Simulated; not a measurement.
**Fixed-spin-moment curve of TiNi (P-1)**

The geometry is a structure from the Materials Project, held fixed and not relaxed.

Settings: PBE, 10×7×6 k mesh, Fermi–Dirac smearing of 0.05 eV. PAW means the program on its default frozen-core files; LAPW is all-electron LAPW. Site moments are integrated in spheres about the atoms, whose radii differ between the methods.

The reference run was typed so:

```yaml
crystal:
  lattice:
    - [2.799886, 0.0, 0.0]
    - [-0.001309, 4.1710899291, 0.0]
    - [-0.451859, -0.0090649934, 4.6490631623]
  atoms:
    - { symbol: Ti, position: [0.435392, 0.250447, 0.711678], spin: 1.0 }
    - { symbol: Ti, position: [0.564608, 0.749553, 0.288322], spin: 1.0 }
    - { symbol: Ni, position: [0.979041, 0.75054, 0.821953], spin: 1.5 }
    - { symbol: Ni, position: [0.020959, 0.24946, 0.178047], spin: 1.5 }
magnetization:
  spin_polarized: true
kpoints:
  mp_grid: { grid: [10, 7, 6] }
scf:
  occupations: { method: fermi_dirac, width: 0.05 }
  lower_state_search: "off"
hamiltonian:
  xc: pbe
  pseudopotentials: { kind: paw }
output:
  forces: true
  stress: true
  eigenvalues: true
  populations: true
  dos: { projected: true, de: 0.1, e_range: [-8, 5] }
  write_density: true
  write_potential: true
  elf: true
  volumetric_format: npy
```

Command: `dft run input.yaml --threads 2 --pin off --max-ram 6144MiB --backend cpu --events-out ev --progress --plain --runs-dir out`

The input for «total moment held at 2.4 μB» by PAW differs from it in these lines, output keys apart:

```diff
-    - { symbol: Ti, position: [0.435392, 0.250447, 0.711678], spin: 1.0 }
-    - { symbol: Ti, position: [0.564608, 0.749553, 0.288322], spin: 1.0 }
-    - { symbol: Ni, position: [0.979041, 0.75054, 0.821953], spin: 1.5 }
-    - { symbol: Ni, position: [0.020959, 0.24946, 0.178047], spin: 1.5 }
+    - { symbol: Ti, position: [0.435392, 0.250447, 0.711678], spin: 0.6 }
+    - { symbol: Ti, position: [0.564608, 0.749553, 0.288322], spin: 0.6 }
+    - { symbol: Ni, position: [0.979041, 0.75054, 0.821953], spin: 0.6 }
+    - { symbol: Ni, position: [0.020959, 0.24946, 0.178047], spin: 0.6 }
+  initial_magnetization: 2.4
+  spin_locking: { lock_magnetization: hard }
```

The input for «total moment held at 1.6 μB» by LAPW differs from it in these lines, output keys apart:

```diff
-    - { symbol: Ti, position: [0.435392, 0.250447, 0.711678], spin: 1.0 }
-    - { symbol: Ti, position: [0.564608, 0.749553, 0.288322], spin: 1.0 }
-    - { symbol: Ni, position: [0.979041, 0.75054, 0.821953], spin: 1.5 }
-    - { symbol: Ni, position: [0.020959, 0.24946, 0.178047], spin: 1.5 }
+    - { symbol: Ti, position: [0.435392, 0.250447, 0.711678], spin: 0.4 }
+    - { symbol: Ti, position: [0.564608, 0.749553, 0.288322], spin: 0.4 }
+    - { symbol: Ni, position: [0.979041, 0.75054, 0.821953], spin: 0.4 }
+    - { symbol: Ni, position: [0.020959, 0.24946, 0.178047], spin: 0.4 }
+  initial_magnetization: 1.6
+  spin_locking: { lock_magnetization: hard }
-  pseudopotentials: { kind: paw }
+  pseudopotentials: { kind: all_electron, lapw: { basis_error: 0.001 } }
```

The total moment M of the cell is held by giving each spin its own Fermi level. Half their difference over μB is the field that would hold M, so μB·B = dF/dM. Energies count from each method's free run. The held moment starts spread evenly over Ti1, Ti2, Ni3, Ni4.

Q: Does the cell keep a net moment when the moments are free, and how does its energy change with a held moment?

A: The free run has no net moment (M = 0.00 μB). 
| M (μB/cell) | ΔF PAW (meV/cell) | ΔF LAPW (meV/cell) | B, PAW (T) | largest site moment, PAW (μB) | pressure, PAW (GPa) |
| --- | --- | --- | --- | --- | --- |
| 0.00 | 0.0 | 0.0 | – | 0.00 | 0.3 |
| 0.80 | +27.9 | – | +1391 | 0.21 | 0.4 |
| 1.60 | +137.6 | +136.5 | +3329 | 0.39 | 1.1 |
| 2.40 | +332.8 | +330.5 | +5076 | 0.57 | 2.2 |
| 3.60 | +796.7 | – | +8539 | 0.83 | 4.6 |
| 4.80 | +1559.1 | – | +13730 | 1.05 | 8.2 |
| 6.40 | +3170.7 | – | +21356 | 1.33 | 14.7 |

Q: Check μB·B = dF/dM between M = 3.60 and 4.80 μB with the PAW numbers.

A: ΔF/ΔM = +762.4 meV / 1.20 = +635.3 meV per μB, which is +10976 T with μB = 0.05788 meV/T. The mean of the two holding fields is +11135 T. The slope equals the mean of B over the step, so the two agree where B(M) is nearly straight between its ends, and here they lie within a tenth of each other.

Separate runs put a uniform field on the spins (g = 2):

```json
{"field (T)": "200", "M PAW (μB/cell)": "0.174", "M LAPW (μB/cell)": "0.176"}
{"field (T)": "1000", "M PAW (μB/cell)": "0.625", "M LAPW (μB/cell)": "–"}
{"field (T)": "3000", "M PAW (μB/cell)": "1.460", "M LAPW (μB/cell)": "–"}
```

The runs typed with the search for lower states off end where their start leads. These are results for the start and cell typed. The real compound can order otherwise, in a larger cell, or not at all, since semilocal functionals at zero temperature often overstate magnetism.

Time and hardware: 17 timed runs behind this (inputs of 4 atoms) took 11 s to 4.5 min of wall time each (median 49 s), on 2 threads of Arm Neoverse V2. The hosts were shared, and the program was a development build.
